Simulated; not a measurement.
# Ta2C (001): surface energy and levels, part 2 of 2

Aim: for Ta2C, cut the (001) surface, relax it and get its surface energy and levels.

DFT PBE, scalar-relativistic, plane waves, PAW. The steps go on from the part before.

## (5) Relaxing the (001) slab

The input, input.yaml:

```yaml
crystal:
  lattice:
    - [3.1216111271, 0.0, 0.0]
    - [-1.5608055636, 2.7033945368, 0.0]
    - [0.0, 0.0, 27.4326747538]
  atoms:
    - { symbol: Ta, position: [0.6666666667, 0.3333333333, 0.2733965998] }
    - { symbol: C, position: [0.0, 0.0, 0.3191350919] }
    - { symbol: Ta, position: [0.3333333333, 0.6666666667, 0.3648735841] }
    - { symbol: Ta, position: [0.6666666667, 0.3333333333, 0.4542615078] }
    - { symbol: C, position: [0.0, 0.0, 0.5] }
    - { symbol: Ta, position: [0.3333333333, 0.6666666667, 0.5457384922] }
    - { symbol: Ta, position: [0.6666666667, 0.3333333333, 0.6351264159] }
    - { symbol: C, position: [0.0, 0.0, 0.6808649081] }
    - { symbol: Ta, position: [0.3333333333, 0.6666666667, 0.7266034002] }
basis:
  ecutwfc: 420
kpoints:
  mp_grid: { grid: [12, 12, 1] }
hamiltonian:
  xc: pbe
scf:
  occupations: { method: gaussian, width: 0.1 }
output:
  forces: true
  eigenvalues: true
  write_density: true
  write_potential: true
  elf: true
  volumetric_format: npy
relax:
  adjacent_minimum: "off"
  f_tol: 0.02
  max_steps: 60
efield:
  axis: 3
  dipole_correction: true
  ramp_width: 0.04
```

Command:

```bash
$ dft run input.yaml --threads 2 --pin off --max-ram 5120MiB --backend cpu --events-out ev --progress --plain --runs-dir out
```

Output:

```text
Warning: RAYON_NUM_THREADS=2 ignored (pool sized by the plan → 2); use --threads N
Engine: dft, aarch64-unknown-linux-gnu
Pseudopotentials: kind: paw
Pseudopotential: Ta, paw, valence charge 13, recommended cutoff 420 eV (normal), Ta.paw
Pseudopotential: C, paw, valence charge 4, recommended cutoff 420 eV (normal), C.paw
Functional definition: PBE
  parameter kappa = 0.804
  parameter beta = 0.06672455060314922
  exchange = pbe_x(kappa = kappa, mu = beta*pi^2/3)
  correlation = pbe_c(beta = beta)
Crystal: 9 atoms, lattice volume = 231.503 Å³
Basis set: ecut = 420 eV, 4519 PW (Γ), exchange–correlation on 48×48×384 points (8 copies of the dense FFT grid, shifted against one another)
Bands: 54, of which v1, the nominal top of the filled ones, is band 45 counted from 1 (44 counted from 0)
Symmetry: 6 space group operations
k-points: 19 of 144 (time reversal used)
Non-local potential: Ta, projectors of the file, l = 0: 3, l = 1: 2, l = 2: 2, l = 3: 1
Non-local potential: C, projectors of the file, l = 0: 2, l = 1: 2, l = 2: 1
PAW form: soft (Blöchl's): semilocal exchange-correlation on the pseudo side does not see the compensation charge
PAW one-centre angular grid: Ta, 590 points (default); XC on 64 Gauss nodes
PAW one-centre angular grid: C, 110 points (default); XC on 64 Gauss nodes
Initial density: superposition of atomic densities (neutral atoms: chi_scale 0, normalization atom), corrected by the library's trained network
Initial wavefunctions: pseudopotential atomic-orbital guess
Functional: x = pbe(κ = 0.804, μ = 0.2195149727645171), c = pbe(β = 0.06672455060314922)
SCF iter   1: F=—  HF=-60348.985973 eV  |F-HF|=—  |Δ(HF+E_count)|=         —  Δρ=9.18e-3  dr2=5.37e0  ethr=1.77e-3  p=0.000 e·Å  D=4.76e-14 V/Å  ΔV_dip=-0.00 eV  dr2_dipole=3.03e-6  V_vac-E_F(+/−)=5.60/5.60 eV  ⟨swp⟩=7.9  Hψ=4860  notcnv=0
efield: sawtooth ramp at fractional position 0.9800 (placed from the atoms, in the widest stretch of the axis that holds none; the zero of the levels goes with the place), width 0.0400; the density the first Hamiltonian is built on has a dipole p = 0.000 e·Å; the dipole correction subtracts the counter field D = 4.76e-14 V/Å, which shifts the + side's vacuum level by -0.00 eV against the − side's; the planar-averaged density in the ramp window peaks in size at 1.1e-4 e/Å³
preconditioner: auto → LDOS  [metal: Δε(μ)=0.033 eV  Ē_g=6.394 eV  σ=0.100 eV  W_gap=0.18  n_scr=26 (ndim 8)  ℏωp=15.8 eV  f_vac=0.402  D(μ)=4.58/eV (n_scr^D=16)  β→1.0]
SCF iter   2: F=—  HF=-60348.861178 eV  |F-HF|=—  |Δ(HF+E_count)|=   1.25e-1  Δρ=7.39e-3  dr2=2.73e-1  ethr=1.77e-3  p=0.000 e·Å  D=1.56e-4 V/Å  ΔV_dip=-0.00 eV  dr2_dipole=1.21e-4  V_vac-E_F(+/−)=4.76/4.77 eV  ⟨swp⟩=3.1  Hψ=1752  notcnv=0  defer=47
SCF iter   3: F=—  HF=-60348.833866 eV  |F-HF|=—  |Δ(HF+E_count)|=   2.73e-2  Δρ=4.18e-3  dr2=8.71e-2  ethr=3.03e-4  p=0.000 e·Å  D=2.33e-5 V/Å  ΔV_dip=-0.00 eV  dr2_dipole=6.85e-6  V_vac-E_F(+/−)=4.89/4.89 eV  ⟨swp⟩=2.6  Hψ=1554  notcnv=0  defer=47
SCF iter   4: F=—  HF=-60348.817822 eV  |F-HF|=—  |Δ(HF+E_count)|=   1.60e-2  Δρ=6.04e-4  dr2=1.72e-3  ethr=9.67e-5  p=0.000 e·Å  D=1.86e-5 V/Å  ΔV_dip=-0.00 eV  dr2_dipole=2.74e-6  V_vac-E_F(+/−)=4.86/4.86 eV  ⟨swp⟩=2.1  Hψ=1602  notcnv=0  defer=39
SCF iter   5: F=—  HF=-60348.817594 eV  |F-HF|=—  |Δ(HF+E_count)|=   2.27e-4  Δρ=3.18e-4  dr2=3.25e-4  ethr=1.91e-6  p=0.000 e·Å  D=9.22e-6 V/Å  ΔV_dip=-0.00 eV  dr2_dipole=4.43e-7  V_vac-E_F(+/−)=4.84/4.84 eV  ⟨swp⟩=2.9  Hψ=1655  notcnv=0  defer=39
SCF iter   6: F=—  HF=-60348.817641 eV  |F-HF|=—  |Δ(HF+E_count)|=   4.64e-5  Δρ=1.27e-4  dr2=8.01e-5  ethr=3.62e-7  p=0.000 e·Å  D=1.69e-7 V/Å  ΔV_dip=-0.00 eV  dr2_dipole=2.33e-9  V_vac-E_F(+/−)=4.83/4.83 eV  ⟨swp⟩=2.0  Hψ=1382  notcnv=0  defer=39
SCF iter   7: F=-60348.817645 eV  HF=-60348.817646 eV  |F-HF|=4.11e-7  |Δ(HF+E_count)|=   5.02e-6  Δρ=4.50e-5  dr2=6.57e-6  ethr=1.11e-8  p=-0.000 e·Å  D=-9.24e-7 V/Å  ΔV_dip=0.00 eV  dr2_dipole=9.52e-9  V_vac-E_F(+/−)=4.82/4.82 eV  ⟨swp⟩=22.5  Hψ=11513  notcnv=0
SCF 1 converged in 7 iterations: F = -60348.817645 eV  dr2 = 6.57e-6
relax step   1: F+E_penalty+E_count = -60348.81764541 eV  Δ(F+E_penalty+E_count) = +0.000e0 eV  max|allowed force component| = 5.647e-1 eV/Å  Δτ_max = 0.0000 Å  (7 SCF iters, dr2 threshold 1.00e-5 eV, accepted)
[... 12 lines left out ...]
relax step   2: F+E_penalty+E_count = -60348.66418146 eV  Δ(F+E_penalty+E_count) = +1.535e-1 eV  max|allowed force component| = 1.270e0 eV/Å  Δτ_max = 0.1775 Å  (7 SCF iters, dr2 threshold 1.99e-5 eV, rejected (line search))
[... 13 lines left out ...]
relax step   3: F+E_penalty+E_count = -60348.84489402 eV  Δ(F+E_penalty+E_count) = -2.725e-2 eV  max|allowed force component| = 7.580e-2 eV/Å  Δτ_max = 0.0286 Å  (10 SCF iters, accepted)
[... 9 lines left out ...]
relax step   4: F+E_penalty+E_count = -60348.84537466 eV  Δ(F+E_penalty+E_count) = -4.806e-4 eV  max|allowed force component| = 2.294e-2 eV/Å  Δτ_max = 0.0072 Å  (6 SCF iters, accepted)
[... 8 lines left out ...]
relax step   5: F+E_penalty+E_count = -60348.84540989 eV  Δ(F+E_penalty+E_count) = -3.523e-5 eV  max|allowed force component| = 2.301e-3 eV/Å  Δτ_max = 0.0011 Å  (5 SCF iters, accepted)
WARN: The output density's exchange-correlation potential varies sharply where the density is thin. Do not read a vacuum level from v_tot or v_xc, or from such a field of the output density. On a cell that repeats whose density bears no net charge and no dipole along the vacuum's axis use v_es (v_loc + v_h of the components); under efield.dipole_correction with no amplitude use v_es + v_field, which holds any external_charges[].barrier, or the levels of the report's work_function block, which leave it out; under a non-zero efield.amplitude the vacuum is tilted and has no level; on a cell that repeats and bears such a dipole with no correction it is tilted too, and efield.dipole_correction with no amplitude gives each side of its ramp a level where efield: is served; in a cell that repeats whose density bears a net charge (total_charge, or a fill off its count) it is curved and has none; of a slab under crystal.periodic whose density bears no net charge use v_es, which has a level on each side, short of where the two are joined; of another it falls or rises all the way out and has none; of a slab beside external_charges read slab_vacuum_level instead, which it has where they leave it neutral. The grid or the basis barely resolves most such structure, and the values can differ between equally converged runs; as a rule a tighter scf.convergence.dr2_threshold does not remove it. Where the density itself ripples (under the LDA too) a higher basis.ecutwfc lessens it. The files hold the spikes' plane waves up to the density's cutoff. Files: v_tot_of_output_density and the like, and their columns of v_z.tsv (output.write_potential); v_xc_of_output_density and the like, and their columns of v_comp_z.tsv (output.write_potential_components). Measured: with its Gaussian average of σ = 0.25 Å subtracted twice, the exchange-correlation potential is over 0.1 eV at 178 of the grid points where the equally averaged density (valence and model cores) is under 1e-3 e/Å³, and 0.328 eV at the most among them, at an averaged density of 7.8e-8 e/Å³. The input density's (outcome.potential() and, of a run that writes arrays, v_tot and v_xc) is over 0.1 eV, so measured, at 208 points of its own thin density, 0.163 eV at the most. See output.write_potential in the manual, Limitations
SCF converged after 5 iterations
Free energy (F): -60348.845410 eV
Harris-Foulkes:  -60348.845410 eV  (|F-HF|=2.38e-8)
Internal energy: -60348.818178 eV  (E = F + TS)
E sigma→0 (E₀):  -60348.831794 eV
Entropy (-TS):   -0.027232 eV (-3.026 meV/atom)
Fermi energy:    7.786268 eV
Dipole field:    D = -0.000001 V/Å  (p = -0.000001 e·Å, saw-weighted, corrected)
Work function:   Φ+ = 4.8156 eV   Φ− = 4.8155 eV
Levels:          The Fermi level and band energies are counted from a zero that moves with the ramp; work functions are not
--- Per-component energies (eV) ---
  E_band       = -1536.605328
  E_kinetic    = 2457.634618
  E_local      = -89685.278601  (includes V_loc(G=0)·N_el)
  E_nonlocal   = 164.117678
  E_hartree    = 43813.516304
  E_xc         = -1455.073083
  E_vxc        = -1403.055024  (∫ρ·V_xc dr)
  E_paw        = -50676.209371  (= ΣΔE_a)
  E_vpaw       = -697.064801  (= ΣTr[D̂ρ^β])
  E_aug_tail   = 0.000876  (compensation charges beyond the density's cutoff)
  E_efield     = 0.000000  (sawtooth field / dipole correction)
  E_vefield    = 0.000000  (∫n·V_field dr)
  E_ewald      = 35032.473400
  E_smearing   = -0.027232  (= −TS)
  E_closure    = -0.000000  (closes the sum)
  Σ components = -60348.845410   (vs F -60348.845410, Δ=0.00e0)
--- Forces (eV/Å), atoms counted from 1 ---
  atom   1  Ta     0.00000000     0.00000000     0.00160367
  atom   2  C      0.00000000    -0.00000000    -0.00033757
  atom   3  Ta     0.00000000    -0.00000000    -0.00088203
  atom   4  Ta     0.00000000     0.00000000    -0.00230123
  atom   5  C      0.00000000    -0.00000000     0.00000027
  atom   6  Ta    -0.00000000    -0.00000000     0.00229983
  atom   7  Ta     0.00000000     0.00000000     0.00088331
  atom   8  C      0.00000000     0.00000000     0.00033723
  atom   9  Ta     0.00000000    -0.00000000    -0.00160353
  max |Σ_I F_I| component: 5.28e-8 eV/Å
--- Band table (eV; the first three rows and the last of 19) ---
  k-point 0: bands = ["-60.2824", "-60.2824", "-60.0375", "-60.0351", "-59.9916", "-59.9613", "-27.1424", "-27.1329", "-26.8452", "-26.6012", "-26.4741", "-26.4741", "-26.4741", "-26.4741", "-26.4234", "-26.3347", "-26.3347", "-26.3255", "-26.3255", "-26.2770", "-26.2770", "-26.2361", "-26.2361", "-26.2169", "-5.0706", "-4.9505", "-4.7393", "0.3987", "0.6885", "0.9672", "3.9424", "3.9424", "3.9710", "3.9710", "4.1666", "4.1666", "4.9600", "5.4834", "6.1384", "6.8078", "7.1535", "7.3537", "7.6596", "7.6596", "7.6724", "7.8830", "7.8830", "8.2147", "8.2147", "9.1007", "9.1007", "9.5964", "9.5964", "10.3003"]
[... 3 lines left out ...]
--- Relaxed structure (5 steps of the walk, 4 accepted, 0 SCFs on fresh bases) ---
  F+E_penalty+E_count = -60348.84540989 eV   max|allowed force component| = 2.301e-3 eV/Å
  atoms:
    - { symbol: Ta, position: [0.6666666666666666, 0.3333333333333333, 0.2742808415388773] }
    - { symbol: C, position: [-1.2060145428592317e-19, -1.2060145428514844e-19, 0.3187642624513924] }
    - { symbol: Ta, position: [0.3333333333333333, 0.6666666666666666, 0.3642074364919583] }
    - { symbol: Ta, position: [0.6666666666666666, 0.3333333333333333, 0.45455454133480433] }
    - { symbol: C, position: [3.089426139466103e-25, 3.0894283811155707e-25, 0.5000000009499471] }
    - { symbol: Ta, position: [0.3333333333333333, 0.6666666666666666, 0.5454454624495404] }
    - { symbol: Ta, position: [0.6666666666666666, 0.3333333333333333, 0.6357925619233911] }
    - { symbol: C, position: [1.2060108383027812e-19, 1.206010838288804e-19, 0.6812357364095163] }
    - { symbol: Ta, position: [0.3333333333333333, 0.6666666666666666, 0.7257191564505728] }
```

It took 63 s on 2 threads of Arm Neoverse V2, shared host; peak memory 0.57 GiB.

Relaxation path:

| step | E - E(step 1) (eV/cell) | largest force component (eV/Å) |
| --- | --- | --- |
| 1 | 0.0000 | 0.5647 |
| 2 | 0.1535 | 1.2702 |
| 3 | -0.0272 | 0.0758 |
| 4 | -0.0277 | 0.0229 |
| 5 | -0.0278 | 0.0023 |

Step 1 is the start. Step 2 was tried and not accepted.

Read from this run: work function 4.82 eV.

Plane-averaged electrostatic potential energy of an electron across the slab, counted from the Fermi level:

z (Å), V (eV) and a bar:
```
     1.71       4.82 ##############################
     2.29       4.82 ##############################
     2.57       4.81 ##############################
     3.14       4.81 ##############################
     3.71       4.81 ##############################
     4.29       4.78 ##############################
     4.57       4.75 ##############################
     5.14       4.54 ##############################
     5.72       3.79 #############################
     6.00       2.87 ###########################
     6.57      -2.05 #####################
     7.14     -13.57 ######
     7.72     -17.18 ##
     8.00     -12.62 #######
     8.57     -10.18 ###########
     9.14      -9.35 ############
     9.43     -11.23 #########
    10.00     -18.38 
    10.57      -8.88 ############
    11.14      -0.13 ########################
    11.43      -0.86 #######################
    12.00     -11.49 #########
    12.57     -18.05 
    12.86     -14.10 ######
    13.43      -9.42 ############
    14.00      -9.42 ############
    14.57     -14.10 ######
    14.86     -18.05 
    15.43     -11.49 #########
    16.00      -0.86 #######################
    16.29      -0.13 ########################
    16.86      -8.88 ############
    17.43     -18.38 
    18.00     -11.23 #########
    18.29      -9.35 ############
    18.86     -10.18 ###########
    19.43     -12.62 #######
    19.72     -17.18 ##
    20.29     -13.57 ######
    20.86      -2.05 #####################
    21.43       2.87 ###########################
    21.72       3.79 #############################
    22.29       4.54 ##############################
    22.86       4.75 ##############################
    23.15       4.78 ##############################
    23.72       4.81 ##############################
    24.29       4.81 ##############################
    24.86       4.81 ##############################
    25.15       4.82 ##############################
    25.72       4.82 ##############################
```

Density in a lattice plane of the grid's cell (edges 3.12 and 27.43 Å, at 0.000 of the third edge), which holds C.

Ten even steps from ' ' (0.00 e/Å³) to '@' (1.70 e/Å³):
```
            
            
            
            
  ....::....
##++::::::++
--::::--::::
    ......  
....::++::..
@@%%::..::%%
....::++::..
    ......  
--::::--::::
##++::::::++
  ....::....
            
            
            
            
            
```
Columns run along the first of these edges and rows up along the second, over one cell in 6 and 20 even steps from the bottom left corner. Atoms in the plane (fractional): C at (1.00, 0.32), C at (0.00, 0.50), C at (0.00, 0.68).

ELF in the same plane.

Ten even steps from '0' (0.00) to '9' (0.75):
```
000000
000000
000000
653235
752325
894149
972327
554345
532523
087378
532523
554345
972327
894149
752325
653235
000000
000000
000000
000000
```
Columns run along the first of these edges and rows up along the second, over one cell in 6 and 20 even steps from the bottom left corner. Atoms in the plane (fractional): C at (1.00, 0.32), C at (0.00, 0.50), C at (0.00, 0.68).

Both are smooth fields of the valence electrons: close to the nuclei they are not physical.

Outside the cores ELF peaks at 0.78 in the shell around C, 0.7 Å from C; 0.75 between the atoms, 1.7 Å from Ta; 0.67 outside the outer layer, 2.1 Å from Ta.

## (6) What the (001) slab gives

γ = (E_slab − N E_bulk) / (2A); here N = 9 and A = 8.44 Å².

|  | as cut | relaxed |
| --- | --- | --- |
| surface energy, mean of both faces | 2.92 J/m² | 2.90 J/m² |
| work function | 4.82 eV | 4.82 eV |
| dipole along +c (e·Å/cell) | 0.000 | 0.000 |

How the layers moved (bottom to top):

| plane | atoms | spacing to the next, as cut (Å) | relaxed (Å) | change (%) | rumpling (Å) |
| --- | --- | --- | --- | --- | --- |
| 1 | Ta | 1.255 | 1.220 | -2.7 | 0.000 |
| 2 | C | 1.255 | 1.247 | -0.6 | 0.000 |
| 3 | Ta | 2.452 | 2.478 | +1.1 | 0.000 |
| 4 | Ta | 1.255 | 1.247 | -0.6 | 0.000 |
| 5 | C | 1.255 | 1.247 | -0.6 | 0.000 |
| 6 | Ta | 2.452 | 2.478 | +1.1 | 0.000 |
| 7 | Ta | 1.255 | 1.247 | -0.6 | 0.000 |
| 8 | C | 1.255 | 1.220 | -2.7 | 0.000 |
| 9 | Ta |  |  |  | 0.000 |

## (7) Summary of results

What follows sums up all 2 parts.

| quantity | value |
| --- | --- |
| surface energy, (001), cut with Ta on top | 2.90 J/m² |
| work function, (001), cut with Ta on top | 4.82 eV |

In words: The outermost spacing of (001) contracts by 2.7 %, and relaxation gains 0.025 J/m² a face. The runs treat Ta without spin-orbit coupling.
